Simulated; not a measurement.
BiAu:

```
CELL_PARAMETERS angstrom
2.22316 -2.20095 0.00000
2.22316 2.20095 0.00000
-0.16568 0.00000 5.70356
ATOMIC_POSITIONS crystal
Bi 0.00000 0.00000 0.50000
Au 0.00000 0.00000 0.00000
```

The cell comes from a database or a generator and needn't be the stable form of this composition.

Base run:

| Item | Value |
| --- | --- |
| Program | unnamed code |
| Functional | BLYP |
| Potentials or basis | all-electron LAPW, scalar-relativistic |
| Cutoff | 255 eV |
| Density cutoff | 1020 eV |
| Basis error allowed | 0.001 eV/atom |
| k mesh | 9 × 9 × 5 |
| Occupations | fermi-dirac, width 0.05 eV |
| Spin | no spin polarisation |

Its results: pressure 4.7 GPa.

After a change of settings the same cell gave: pressure -5.6 GPa. Which change was it?
A. functional from BLYP to LDA; occupations from fermi-dirac, width 0.05 eV to methfessel-paxton, width 0.1 eV
B. functional from BLYP to RPBE; occupations from fermi-dirac, width 0.05 eV to gaussian, width 0.02 eV
C. functional from BLYP to PBE; occupations from fermi-dirac, width 0.05 eV to gaussian, width 0.05 eV
D. functional from BLYP to RPBE

A.

Not every run made on this cell is shown here.

Timing: 9 timed runs behind this (inputs of 2 atoms) took 61 to 73 s of wall time each (median 71 s), on one thread of Arm Neoverse V1 or Intel Xeon at 2.7 GHz. Of these: PBE single point, 66 s; BLYP band structure, 73 s. The times give a sense of scale, and aren't a controlled comparison. The hosts were shared, so the times are rough. The program was a development build.
